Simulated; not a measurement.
**EuF2 under changes of volume**

One of the cells (16.226 Å³/atom); the others are scaled copies at fixed shape and fractional positions:

```xyz
3
Lattice="0.0000 2.8980 2.8980 2.8980 0.0000 2.8980 2.8980 2.8980 0.0000" Properties=species:S:1:pos:R:3 pbc="T T T"
Eu    0.0000    0.0000    0.0000
F     4.3470    4.3470    4.3470
F     1.4490    1.4490    1.4490
```

```yaml
Program: an electronic-structure code
Functional: PBEsol
Potentials_or_basis: built-in PAW
Cutoff: "420 eV (not typed: the program's choice for these potentials)"
k_mesh: 8 × 8 × 8
Occupations: fermi-dirac, width 0.05 eV
Spin: collinear spin, ferromagnetic start
Starting_moments: "[7.0, 0.0, 0.0] μB"
```

```csv
volume (Å³/atom),energy over the lowest point (meV/atom),pressure (GPa)
15.252,?,?
15.577,1.95,1.8
15.901,0.00,0.2
16.226,1.19,-1.3
16.550,5.20,-2.6
16.875,11.75,-3.8
17.199,20.53,-4.8
```

Problem. What does the run at 15.252 Å³/atom give?

Solution. Energy over the lowest point 7.42 meV/atom; pressure 3.7 GPa.

Worked out: A Birch-Murnaghan fit of order 3 (a polynomial in V^(-2/3)) to the other rows has its minimum at 15.93 Å³/atom with B0 = V·E''(V) = 75 GPa and B' = 4.5. It gives 7.44 meV/atom at 15.252 Å³/atom, against the run's 7.42, and -dE/dV = 3.6 GPa, against 3.7.

Energies are extrapolated to zero smearing.

Caveats: a cell with one magnetic atom can't hold antiferromagnetic order, which such compounds often take; without U or exact exchange the f levels are misplaced, which can close gaps and shift moments and volumes; the PAW data sets come from PBE, with cores solved anew for the run's functional, which leaves a small shift of forces and pressure.

Cost: 7 timed runs behind this (PBEsol single point; inputs of 3 atoms) needed 4 to 5 s of wall time each (median 4.5 s), on 2 threads of Arm Neoverse V1. Launch command: `dft run input.yaml --threads 2 --pin off --max-ram 5632MiB --backend cpu --events-out ev --progress --plain --runs-dir out`. The hosts were shared, and the program was a development build.
